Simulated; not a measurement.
**YS (Fm-3m) as a metal**

```
Y S
1.0
     0.00000    2.76305    2.76305
     2.76305    0.00000    2.76305
     2.76305    2.76305    0.00000
Y S
1 1
Direct
  0.50000 0.50000 0.50000
  0.00000 0.00000 0.00000
```

The conventional cell has a = 5.526 Å, b = 5.526 Å, c = 5.526 Å, α = 90.00°, β = 90.00°, γ = 90.00°. Y (atom 1) is surrounded by 6 S at 2.76 Å. S (atom 2) has 6 Y at 2.76 Å as nearest neighbours.

Level of theory, where no other is named: r²SCAN, all-electron LAPW, scalar-relativistic. k mesh 12×12×12, fine mesh 16×16×16, Fermi-Dirac smearing of 0.080 eV, basis error target 1 meV/atom. The cell was relaxed by PAW under this functional.

Levels and slopes are solved on a 16×16×16 mesh, and each state is taken as quadratic over its cell.

Question: What is the density of states at the Fermi level, and which bare Sommerfeld coefficient follows?

Answer: N(E_F) = 0.454 states/eV/atom (both spins), so γ = (π²/3) k_B² N(E_F) = 1.07 mJ/(mol-atom K²) without electron-phonon or spin-fluctuation enhancement.

Question: What Drude plasma energy and σ/τ do the band velocities give?

Answer: (ħω_p,α)² = (e²/ε₀VN_k) Σ_nkσ (∂E/∂k_α)² δ(E − E_F) gives ħω_p = (6.92, 6.92, 6.92) eV along x, y, z, and σ/τ = ε₀ω_p² = 9.8×10²⁰ Ω⁻¹m⁻¹s⁻¹ along x. Weighted by the density of states, the mean Fermi speed is 0.841×10⁶ m/s; the surface has an area of 14.8 Å⁻² for each spin direction.

Question: Which bands cross the Fermi level, and what do they carry?

Answer: 

| band | filled part | N (states/eV/cell) | speed (10⁶ m/s) | 5th to 95th percentile | area (Å⁻²) | filling |
| --- | --- | --- | --- | --- | --- | --- |
| 1 | 0.49 | 0.79 | 0.918 | 0.20 to 1.33 | 14 | partly filled |
| 2 | 0.01 | 0.0787 | 0.303 | 0.21 to 0.47 | 0.462 | nearly empty |
| 3 | 0.00 | 0.0387 | 0.364 | 0.28 to 0.47 | 0.272 | nearly empty |

Question: Map the plane k₃ = 1/2 of the mesh: how many bands lie under the Fermi level at each point, counted from the least on the plane?

Answer: k₁ runs to the right and k₂ upwards, each from −½ to ½ with 0 in the middle (the axes needn't be at right angles):
```
0000111111111000
0000111111110000
0000011111100000
1110001111000001
1111000000000011
1111100000000111
1111100000001111
1111100000001111
1111100000001111
1111000000001111
1110000000000111
1100000111100011
0000001111110000
0000011111111000
0000111111111000
0000111111111000
```

Question: On PAW files the program sums the optical response inside the mesh cells, interband lines and its own Drude term. Where does ε₁ rise through zero (a sharp plasmon if ε₂ is small there), and how much light is reflected?

Answer: 

| Quantity | Value |
| --- | --- |
| Fine mesh | 16, 16, 16 |
| Window top | 25 eV |
| Line width | 0.15 eV |
| Drude damping | 0.2 eV |
| ε₁ rises through zero at x | 3.04, 12.65, 15.56, 18.32 eV |
| ε₂ there x | 1.37, 1.45, 0.84, 0.3 |
| Plasma energy (x, y, z) | 6.877, 6.877, 6.877 eV |
| Reflectivity at 1 eV, x-polarised | 0.9301 |
| Reflectivity at 2 eV, x-polarised | 0.8211 |
| Reflectivity at 3 eV, x-polarised | 0.203 |

The plasma energy here is the program's own sum at the run's smearing; it differs from the value above by up to 1 %, through mesh and smearing.

Question: What does PAW give for the same cell?

Answer: N(E_F) = 0.454 states/eV/atom and ħω_p,x = 6.93 eV.

Limits of these numbers: these sums move with the mesh, by several per cent and more for small sheets; frozen-core PAW files fitted under PBE, their cores solved anew for the functional of the run.

Cost: of two timed runs behind this (r2SCAN band structure; inputs of 2 atoms), the shorter needed 96 s of wall time and the longer 1.9 min, on one thread of Arm Neoverse V2. Launch command: `dft run input.yaml --threads 1 --pin off --max-ram 3072MiB --backend cpu --events-out ev --progress --plain --runs-dir out`. The hosts were shared, and the program was a development build.
